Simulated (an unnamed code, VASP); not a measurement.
Given: the input of a run of VASP 6.6.1 on C3N4.

The input INCAR:

```
SYSTEM = C3N4
  PREC = Accurate
  ENCUT = 520
  EDIFF = 1E-7
  ISMEAR = -1
  SIGMA = 0.05
  LREAL = .False.
  LASPH = .True.
  NELM = 100
  ALGO = Normal
  ISIF = 2
  LWAVE = .False.
  LCHARG = .False.
  GGA = PE
  NBANDS = 25
```

The input KPOINTS:

```
regular mesh
0
Gamma
  8 8 8
  0 0 0
```

The input POSCAR:

```
C3N4
1.0
    3.4335645359      0.0000000000      0.0000000000
    0.0000000000      3.4335645359      0.0000000000
    0.0000000000      0.0000000000      3.4335645359
N C
4 3
Direct
    0.7543130000      0.2456870000      0.2456870000
    0.2456870000      0.7543130000      0.2456870000
    0.7543130000      0.7543130000      0.7543130000
    0.2456870000      0.2456870000      0.7543130000
    0.0000000000      0.5000000000      0.0000000000
    0.5000000000      0.0000000000      0.0000000000
    0.0000000000      0.0000000000      0.5000000000
```

Potentials or basis: VASP PAW PBE potentials, release 64 (N, C).

Launch:

```console
$ cat potpaw_PBE.64/N/POTCAR potpaw_PBE.64/C/POTCAR > POTCAR
$ mpirun -np 1 vasp_std > vasp.out
```

Question: Translate it to the unnamed code. Potentials there: unnamed-code PAW.

Answer: As run (the cutoff follows the program's own potentials):

input.yaml

```yaml
crystal:
  lattice:
    - [3.4335645359, 0.0, 0.0]
    - [0.0, 3.4335645359, 0.0]
    - [0.0, 0.0, 3.4335645359]
  atoms:
    - { symbol: "N", position: [0.754313, 0.245687, 0.245687] }
    - { symbol: "N", position: [0.245687, 0.754313, 0.245687] }
    - { symbol: "N", position: [0.754313, 0.754313, 0.754313] }
    - { symbol: "N", position: [0.245687, 0.245687, 0.754313] }
    - { symbol: C, position: [0.0, 0.5, 0.0] }
    - { symbol: C, position: [0.5, 0.0, 0.0] }
    - { symbol: C, position: [0.0, 0.0, 0.5] }
hamiltonian:
  xc: pbe
  pseudopotentials: { kind: paw }
kpoints:
  mp_grid: { grid: [8, 8, 8] }
scf:
  occupations: { method: fermi_dirac, width: 0.05 }
output:
  forces: true
  stress: true
  eigenvalues: true
```

Potentials or basis: unnamed-code PAW.

The run is started by

```console
$ dft run input.yaml --threads 4 --pin off --max-ram 10240MiB --backend cpu --events-out ev --progress --plain --runs-dir out
```

Both were run:

|  | VASP | unnamed code | unnamed code less VASP |
| --- | --- | --- | --- |
| gap on the k mesh at the Fermi level (eV) | 2.54 | 2.56 | +0.019 |
| least direct gap on the mesh (eV) | 2.54 | 2.56 | +0.019 |
| pressure (GPa) | 8.3 | 7.5 | -0.81 |
| rms of the force components (eV/Å) | 0.059 | 0.055 | -0.0034 |

Atom by atom the forces differ by 0.003 eV/Å (rms over components).

Caveats: the pressure holds a Pulay correction of +1.2 GPa for the finite cutoff (unnamed code). A k mesh can miss the band edges.

Time and hardware:

|  | VASP | unnamed code |
| --- | --- | --- |
| wall time | not given | 0.91 s |
| run on | 1 core | 4 threads |
| processor | AMD EPYC 9R45 (Zen 5) | Arm Neoverse V1 |
| launch command | `mpirun -np 1 vasp_std > vasp.out` | `dft run input.yaml --threads 4 --pin off --max-ram 10240MiB --backend cpu --events-out ev --progress --plain --runs-dir out` |

Each run was timed once on a host shared with other jobs, which can slow it. A time includes anything else that the run computed. The unnamed code was a development build.
